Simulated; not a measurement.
# CdIn2Se4: gradients and densities at the nuclei, part 2 of 4

Aim: the electric field gradients, contact densities and, where there is spin, contact fields at the nuclei of CdIn2Se4, and how far they depend on positions and on the level of theory. The cell is a computed entry of the Materials Project. Planned: a single point, then r2SCAN, then a check of grid.

DFT, PBE, plane-wave PAW, default files, scalar-relativistic, as far as a step names no other.

## Step 3: Denser k-mesh and wider smearing, since the run found no gap

File input.yaml:

```yaml
crystal:
  lattice:
    - [0.0, 5.788253, 5.788253]
    - [5.788253, 0.0, 5.788253]
    - [5.788253, 5.788253, 0.0]
  atoms:
    - { symbol: Cd, position: [0.5, 0.5, 0.5] }
    - { symbol: Cd, position: [0.75, 0.75, 0.75] }
    - { symbol: In, position: [0.625, 0.125, 0.125] }
    - { symbol: In, position: [0.125, 0.125, 0.125] }
    - { symbol: In, position: [0.125, 0.625, 0.125] }
    - { symbol: In, position: [0.125, 0.125, 0.625] }
    - { symbol: Se, position: [0.36548, 0.36548, 0.36548] }
    - { symbol: Se, position: [0.34644, 0.88452, 0.88452] }
    - { symbol: Se, position: [0.88452, 0.88452, 0.34644] }
    - { symbol: Se, position: [0.88452, 0.34644, 0.88452] }
    - { symbol: Se, position: [0.36548, 0.36548, 0.90356] }
    - { symbol: Se, position: [0.36548, 0.90356, 0.36548] }
    - { symbol: Se, position: [0.88452, 0.88452, 0.88452] }
    - { symbol: Se, position: [0.90356, 0.36548, 0.36548] }
kpoints:
  mp_grid: { grid: [5, 5, 5] }
scf:
  occupations: { method: fermi_dirac, width: 0.05 }
hamiltonian:
  xc: pbe
  pseudopotentials: { kind: paw }
output:
  forces: true
  stress: true
  populations: true
  efg: { quadrupole_moments_barn: { In: 0.772 }, contact_densities: true }
```

Command:

```
$ dft run input.yaml --threads 1 --pin off --max-ram 2560MiB --backend cpu --events-out ev --progress --plain --runs-dir out
```

The program printed:

```text
Warning: RAYON_NUM_THREADS=1 ignored (pool sized by the plan → 1); use --threads N
Cd, In: output.efg is read without spin–orbit coupling, which moves field gradients at and beside such atoms by some per cent and up to a factor of two; PAW files take it under magnetization.noncollinear and magnetization.spin_orbit
Engine: dft, aarch64-unknown-linux-gnu
Pseudopotentials: kind: paw
Pseudopotential: Cd, paw, valence charge 20, recommended cutoff 420 eV (normal), Cd.paw
Pseudopotential: In, paw, valence charge 13, recommended cutoff 420 eV (normal), In.paw
Pseudopotential: Se, paw, valence charge 16, recommended cutoff 420 eV (normal), Se.paw
Functional definition: PBE
  parameter kappa = 0.804
  parameter beta = 0.06672455060314922
  exchange = pbe_x(kappa = kappa, mu = beta*pi^2/3)
  correlation = pbe_c(beta = beta)
Crystal: 14 atoms, lattice volume = 387.858 Å³
Basis set: ecut = 420 eV, 7631 PW (Γ), exchange–correlation on 120×120×120 points (8 copies of the dense FFT grid, shifted against one another)
Bands: 132, of which v1, the nominal top of the filled ones, is band 110 counted from 1 (109 counted from 0)
Symmetry: 48 space group operations
Space group: Fd-3m (ITA 227), of the structure as read, at distance tolerance 7.3e-5 Å
k-points: 10 of 125
Non-local potential: Cd, projectors of the file, l = 0: 3, l = 1: 2, l = 2: 2, l = 3: 1
Non-local potential: In, projectors of the file, l = 0: 2, l = 1: 2, l = 2: 2, l = 3: 2
Non-local potential: Se, projectors of the file, l = 0: 2, l = 1: 2, l = 2: 3, l = 3: 1
PAW form: soft (Blöchl's): semilocal exchange-correlation on the pseudo side does not see the compensation charge
PAW one-centre angular grid: Cd, 590 points (default); XC on 64 Gauss nodes
PAW one-centre angular grid: In, 590 points (default); XC on 64 Gauss nodes
PAW one-centre angular grid: Se, 590 points (default); XC on 64 Gauss nodes
Initial density: superposition of atomic densities (neutral atoms: chi_scale 0, normalization atom), corrected by the library's trained network
Initial wavefunctions: pseudopotential atomic-orbital guess
Functional: x = pbe(κ = 0.804, μ = 0.2195149727645171), c = pbe(β = 0.06672455060314922)
SCF iter   1: F=—  HF=-82660.548822 eV  |F-HF|=—  |Δ(HF+E_count)|=         —  Δρ=1.08e-3  dr2=6.13e-3  ethr=1.77e-3  ⟨swp⟩=5.6  Hψ=4493  notcnv=0  defer=37
preconditioner: auto → Resta (q_TF=auto, 2.482 Å⁻¹)  ε∞=3.6  [insulator: Δε(μ)=1.089 eV  Ē_g=13.115 eV  σ=0.050 eV  W_gap=0.97  n_scr=112 (ndim 8)  ℏωp=21.0 eV  f_vac=0.135  D(μ)=0.32/eV (n_scr^D=0)  ε∞_Penn≈3.6]
SCF iter   2: F=—  HF=-82660.550804 eV  |F-HF|=—  |Δ(HF+E_count)|=   1.98e-3  Δρ=5.38e-4  dr2=1.31e-3  ethr=2.79e-6  ⟨swp⟩=2.0  Hψ=2141  notcnv=0  defer=86
SCF iter   3: F=—  HF=-82660.551136 eV  |F-HF|=—  |Δ(HF+E_count)|=   3.33e-4  Δρ=1.43e-4  dr2=9.68e-5  ethr=5.97e-7  ⟨swp⟩=2.0  Hψ=1585  notcnv=0  defer=86
SCF iter   4: F=—  HF=-82660.551147 eV  |F-HF|=—  |Δ(HF+E_count)|=   1.08e-5  Δρ=6.36e-5  dr2=2.02e-5  ethr=4.40e-8  ⟨swp⟩=2.0  Hψ=2185  notcnv=0  defer=86
SCF iter   5: F=—  HF=-82660.551169 eV  |F-HF|=—  |Δ(HF+E_count)|=   2.18e-5  Δρ=1.89e-5  dr2=2.88e-6  ethr=9.20e-9  ⟨swp⟩=2.0  Hψ=2185  notcnv=0  defer=86
SCF iter   6: F=—  HF=-82660.551169 eV  |F-HF|=—  |Δ(HF+E_count)|=   8.27e-8  Δρ=9.43e-6  dr2=2.72e-7  ethr=1.31e-9  ⟨swp⟩=2.0  Hψ=2185  notcnv=0  defer=86
SCF iter   7: F=-82660.551169 eV  HF=-82660.551169 eV  |F-HF|=3.12e-8  |Δ(HF+E_count)|=   4.15e-7  Δρ=2.27e-6  dr2=2.76e-8  ethr=4.55e-11  ⟨swp⟩=10.3  Hψ=6054  notcnv=0
SCF 1 converged in 7 iterations: F = -82660.551169 eV  dr2 = 2.76e-8
SCF converged after 7 iterations
Free energy (F): -82660.551169 eV
Harris-Foulkes:  -82660.551169 eV  (|F-HF|=3.12e-8)
Internal energy: -82660.546553 eV  (E = F + TS)
E sigma→0 (E₀):  -82660.548861 eV
Entropy (-TS):   -0.004617 eV (-0.330 meV/atom)
Fermi energy:    7.200825 eV
--- Per-component energies (eV) ---
  E_band       = -4336.785137
  E_kinetic    = 2927.873212
  E_local      = -33110.436990  (includes V_loc(G=0)·N_el)
  E_nonlocal   = -3225.587120
  E_hartree    = 15623.800736
  E_xc         = -2042.865582
  E_vxc        = -1619.246509  (∫ρ·V_xc dr)
  E_paw        = -40086.540129  (= ΣΔE_a)
  E_vpaw       = -556.991237  (= ΣTr[D̂ρ^β])
  E_aug_tail   = -0.004715  (compensation charges beyond the density's cutoff)
  E_ewald      = -22746.785964
  E_smearing   = -0.004617  (= −TS)
  E_closure    = 0.000000  (closes the sum)
  Σ components = -82660.551169   (vs F -82660.551169, Δ=0.00e0)
--- Forces (eV/Å), atoms counted from 1 ---
  atom   1  Cd    -0.00000000     0.00000000     0.00000000
  atom   2  Cd    -0.00000000    -0.00000000     0.00000000
  atom   3  In     0.00000000     0.00000000     0.00000000
  atom   4  In     0.00000000    -0.00000000    -0.00000000
  atom   5  In     0.00000000    -0.00000000     0.00000000
  atom   6  In     0.00000000     0.00000000    -0.00000000
  atom   7  Se     0.01047864     0.01047864     0.01047864
  atom   8  Se    -0.01047864     0.01047864     0.01047864
  atom   9  Se     0.01047864     0.01047864    -0.01047864
  atom  10  Se     0.01047864    -0.01047864     0.01047864
  atom  11  Se    -0.01047864    -0.01047864     0.01047864
  atom  12  Se    -0.01047864     0.01047864    -0.01047864
  atom  13  Se    -0.01047864    -0.01047864    -0.01047864
  atom  14  Se     0.01047864    -0.01047864    -0.01047864
  max |Σ_I F_I| component: 2.08e-17 eV/Å
--- Stress (GPa, compression-positive) ---
       -0.074191       0.000000      -0.000000
        0.000000      -0.074191       0.000000
       -0.000000      -0.000000      -0.074191
  P = ⅓ Tr σ = -0.0742 GPa (-0.742 kbar)
--- PAW observables at the nuclei: V_zz in 10²¹ V/m², potentials from the cell's mean, atoms counted from 1 ---
  atom   1  Cd V_zz =    +0.000000   η = 0.0000   by run symmetry: forbidden
            electrostatic potential = -7704.277260 V   contact ρ = 1035910.137517 e/Å³
  atom   2  Cd V_zz =    +0.000000   η = 0.0000   by run symmetry: forbidden
            electrostatic potential = -7704.277260 V   contact ρ = 1035910.137517 e/Å³
  atom   3  In V_zz =    -1.485745   η = 0.0000   by run symmetry: allowed   C_q = -27.7342 MHz
            electrostatic potential = -7935.951894 V   contact ρ = 1132982.027439 e/Å³
  atom   4  In V_zz =    -1.485745   η = 0.0000   by run symmetry: allowed   C_q = -27.7342 MHz
            electrostatic potential = -7935.951894 V   contact ρ = 1132982.027439 e/Å³
  atom   5  In V_zz =    -1.485745   η = 0.0000   by run symmetry: allowed   C_q = -27.7342 MHz
            electrostatic potential = -7935.951894 V   contact ρ = 1132982.027439 e/Å³
  atom   6  In V_zz =    -1.485745   η = 0.0000   by run symmetry: allowed   C_q = -27.7342 MHz
            electrostatic potential = -7935.951894 V   contact ρ = 1132982.027439 e/Å³
  atom   7  Se V_zz =    +5.674770   η = 0.0000   by run symmetry: allowed
            electrostatic potential = -4710.170326 V   contact ρ = 262883.028237 e/Å³
  atom   8  Se V_zz =    +5.674770   η = 0.0000   by run symmetry: allowed
            electrostatic potential = -4710.170326 V   contact ρ = 262883.028237 e/Å³
  atom   9  Se V_zz =    +5.674770   η = 0.0000   by run symmetry: allowed
            electrostatic potential = -4710.170326 V   contact ρ = 262883.028237 e/Å³
  atom  10  Se V_zz =    +5.674770   η = 0.0000   by run symmetry: allowed
            electrostatic potential = -4710.170326 V   contact ρ = 262883.028237 e/Å³
  atom  11  Se V_zz =    +5.674770   η = 0.0000   by run symmetry: allowed
            electrostatic potential = -4710.170326 V   contact ρ = 262883.028237 e/Å³
  atom  12  Se V_zz =    +5.674770   η = 0.0000   by run symmetry: allowed
            electrostatic potential = -4710.170326 V   contact ρ = 262883.028237 e/Å³
  atom  13  Se V_zz =    +5.674770   η = 0.0000   by run symmetry: allowed
            electrostatic potential = -4710.170326 V   contact ρ = 262883.028237 e/Å³
  atom  14  Se V_zz =    +5.674770   η = 0.0000   by run symmetry: allowed
            electrostatic potential = -4710.170326 V   contact ρ = 262883.028237 e/Å³
--- Band table (eV; the first three rows and the last of 10) ---
  k-point 0: bands = ["-94.6765", "-94.6765", "-55.7437", "-55.7437", "-55.7437", "-55.7436", "-55.7436", "-55.7436", "-39.5205", "-39.5203", "-39.5201", "-39.5201", "-39.5201", "-39.5201", "-39.5201", "-39.5201", "-39.5115", "-39.5115", "-39.5115", "-39.5115", "-39.5115", "-39.5115", "-39.5115", "-39.5114", "-39.5114", "-39.5114", "-39.5111", "-39.5111", "-39.5111", "-39.5111", "-39.5111", "-39.5111", "-39.4860", "-39.4860", "-39.4860", "-39.4860", "-39.4860", "-39.4859", "-39.4859", "-39.4859", "-39.4859", "-39.4859", "-39.4859", "-39.4858", "-39.4858", "-39.4858", "-39.4858", "-39.4858", "-7.1255", "-7.1255", "-7.1255", "-6.8405", "-6.8405", "-6.8343", "-6.8050", "-6.8050", "-6.8050", "-6.7545", "-6.7545", "-6.7545", "-6.7437", "-6.7437", "-6.7284", "-6.7284", "-6.7284", "-6.7045", "-6.7045", "-6.7045", "-5.7344", "-4.9552", "-4.7909", "-4.7909", "-4.7909", "-4.1810", "-4.1810", "-4.1810", "-0.6108", "-0.6108", "-0.6108", "-0.6062", "-0.6062", "-0.5999", "-0.5999", "-0.5999", "-0.5814", "-0.5814", "1.6283", "1.7221", "1.7221", "1.7221", "2.3562", "3.5492", "3.5492", "4.9223", "4.9223", "4.9223", "5.3991", "5.3991", "5.3991", "6.4671", "6.4671", "6.4671", "6.7063", "6.7063", "6.7063", "6.7899", "6.7899", "6.9133", "6.9133", "6.9133", "7.0384", "8.3717", "8.3717", "8.3717", "8.5757", "10.1895", "10.7021", "10.7021", "10.7021", "12.2221", "12.2221", "12.2221", "12.8396", "12.8396", "13.0933", "13.0933", "13.0933", "13.6256", "13.6256", "13.6256", "13.8480", "13.8480"]
  k-point 1: bands = ["-94.6765", "-94.6765", "-55.7437", "-55.7437", "-55.7437", "-55.7437", "-55.7437", "-55.7437", "-39.5205", "-39.5203", "-39.5201", "-39.5201", "-39.5201", "-39.5201", "-39.5201", "-39.5201", "-39.5115", "-39.5115", "-39.5115", "-39.5115", "-39.5115", "-39.5115", "-39.5115", "-39.5114", "-39.5114", "-39.5114", "-39.5111", "-39.5111", "-39.5111", "-39.5111", "-39.5111", "-39.5111", "-39.4860", "-39.4860", "-39.4860", "-39.4860", "-39.4860", "-39.4859", "-39.4859", "-39.4859", "-39.4859", "-39.4859", "-39.4859", "-39.4858", "-39.4858", "-39.4858", "-39.4858", "-39.4858", "-7.1245", "-7.1024", "-7.1024", "-6.8562", "-6.8562", "-6.8269", "-6.8188", "-6.8188", "-6.8051", "-6.7554", "-6.7526", "-6.7526", "-6.7443", "-6.7443", "-6.7343", "-6.7289", "-6.7289", "-6.7094", "-6.7094", "-6.7045", "-5.6799", "-5.0118", "-4.8241", "-4.7306", "-4.7306", "-4.2377", "-4.2377", "-4.1728", "-0.6552", "-0.6220", "-0.6151", "-0.6151", "-0.6139", "-0.6139", "-0.5930", "-0.5930", "-0.5825", "-0.5825", "1.7378", "1.7872", "1.7872", "1.9662", "2.5438", "3.6610", "3.6610", "4.6462", "4.8804", "4.8804", "5.2734", "5.2734", "5.4507", "5.4893", "5.9885", "6.3966", "6.3966", "6.4471", "6.4471", "6.7039", "6.7039", "6.8155", "6.9129", "6.9129", "8.1227", "8.5984", "8.6582", "8.6582", "9.1546", "10.2775", "10.9701", "11.1490", "11.1490", "11.9189", "12.2622", "12.2622", "12.6936", "12.6936", "13.1427", "13.1427", "13.3176", "13.5920", "13.6827", "13.6827", "14.4385", "14.4385"]
  k-point 2: bands = ["-94.6765", "-94.6765", "-55.7437", "-55.7437", "-55.7437", "-55.7437", "-55.7437", "-55.7436", "-39.5204", "-39.5203", "-39.5201", "-39.5201", "-39.5201", "-39.5201", "-39.5201", "-39.5201", "-39.5115", "-39.5115", "-39.5115", "-39.5115", "-39.5114", "-39.5114", "-39.5114", "-39.5114", "-39.5114", "-39.5114", "-39.5112", "-39.5112", "-39.5111", "-39.5111", "-39.5111", "-39.5111", "-39.4860", "-39.4860", "-39.4860", "-39.4860", "-39.4860", "-39.4859", "-39.4859", "-39.4859", "-39.4859", "-39.4859", "-39.4859", "-39.4858", "-39.4858", "-39.4858", "-39.4858", "-39.4858", "-7.1230", "-7.0444", "-7.0444", "-6.9218", "-6.9218", "-6.8230", "-6.8230", "-6.8115", "-6.8051", "-6.7598", "-6.7502", "-6.7502", "-6.7443", "-6.7399", "-6.7399", "-6.7315", "-6.7315", "-6.7182", "-6.7182", "-6.7045", "-5.5472", "-5.1788", "-4.8403", "-4.5799", "-4.5799", "-4.3832", "-4.3832", "-4.1659", "-0.7106", "-0.6593", "-0.6216", "-0.6216", "-0.6205", "-0.6205", "-0.5876", "-0.5876", "-0.5848", "-0.5848", "1.8941", "1.9058", "1.9058", "2.4655", "3.1021", "3.8255", "3.8255", "4.1450", "4.3572", "4.8243", "4.8243", "5.2021", "5.2021", "5.2875", "5.5501", "5.9801", "5.9801", "6.1329", "6.1329", "6.6445", "6.6797", "6.6797", "6.9457", "6.9457", "8.9256", "9.1527", "9.1926", "9.1926", "9.6423", "10.1818", "11.2923", "11.2923", "11.6065", "12.2375", "12.5427", "12.5427", "12.9865", "12.9865", "13.3129", "13.7441", "13.7471", "13.7471", "13.9944", "13.9944", "14.2144", "14.6440"]
  k-point 9: bands = ["-94.6765", "-94.6765", "-55.7437", "-55.7437", "-55.7437", "-55.7437", "-55.7437", "-55.7437", "-39.5204", "-39.5203", "-39.5202", "-39.5201", "-39.5201", "-39.5201", "-39.5201", "-39.5201", "-39.5115", "-39.5115", "-39.5115", "-39.5115", "-39.5114", "-39.5114", "-39.5114", "-39.5114", "-39.5114", "-39.5114", "-39.5112", "-39.5112", "-39.5111", "-39.5111", "-39.5111", "-39.5111", "-39.4860", "-39.4860", "-39.4860", "-39.4860", "-39.4859", "-39.4859", "-39.4859", "-39.4859", "-39.4859", "-39.4859", "-39.4859", "-39.4859", "-39.4858", "-39.4858", "-39.4858", "-39.4858", "-7.0778", "-7.0495", "-6.9947", "-6.9769", "-6.9116", "-6.8837", "-6.8182", "-6.8102", "-6.7953", "-6.7723", "-6.7498", "-6.7481", "-6.7427", "-6.7426", "-6.7363", "-6.7338", "-6.7290", "-6.7246", "-6.7172", "-6.7136", "-5.4222", "-5.2306", "-4.8318", "-4.7048", "-4.4724", "-4.4678", "-4.2895", "-4.2574", "-0.7263", "-0.7084", "-0.6343", "-0.6167", "-0.6159", "-0.5976", "-0.5938", "-0.5904", "-0.5887", "-0.5877", "1.8949", "1.9604", "2.4461", "2.5965", "3.3453", "3.8847", "4.0879", "4.1061", "4.1882", "4.2919", "4.5798", "4.7789", "5.2414", "5.3568", "5.6263", "5.7842", "5.8676", "5.9634", "6.0940", "6.2583", "6.2763", "6.4497", "6.7697", "6.8555", "9.4875", "9.5555", "9.6539", "9.6823", "10.4924", "10.6779", "11.5473", "11.8882", "12.0717", "12.3045", "12.5562", "12.6481", "12.7407", "12.8395", "13.1939", "13.3561", "13.4894", "13.6921", "13.8370", "13.9474", "14.0267", "14.2330"]
--- Löwdin populations: 14 sites ---
  site symbol       q [e]
     0     Cd     18.7984
     1     Cd     18.7984
     2     In     12.6137
     3     In     12.6137
     4     In     12.6137
     5     In     12.6137
     6     Se     16.4180
     7     Se     16.4180
     8     Se     16.4180
     9     Se     16.4180
    10     Se     16.4180
    11     Se     16.4180
    12     Se     16.4180
    13     Se     16.4180
  spilling = 0.002747 (of n_electrons = 220.000000)
```

Run time: 39 s. Hardware: 1 thread of Arm Neoverse V2, shared host; peak memory 0.98 GiB.

The run ends with no gap over 0.1 eV on the mesh, largest force 0.018 eV/Å, pressure -0.1 GPa.

What changed since step 2 (V_zz in 10²¹ V/m²):

```csv
site,atoms,"V_zz, PBE","V_zz, denser mesh","η, PBE","η, denser mesh"
Cd,"1, 2",0.00,0.00,–,–
In,"3, 4, 5, …",-1.48,-1.49,0.00,0.00
Se,"7, 8, 9, …",5.64,5.67,0.00,0.00
```

The sizes of the gradients above 0.15 moved by 0.6 % at Se (5.643 to 5.675).

[end of part 2 of 4]
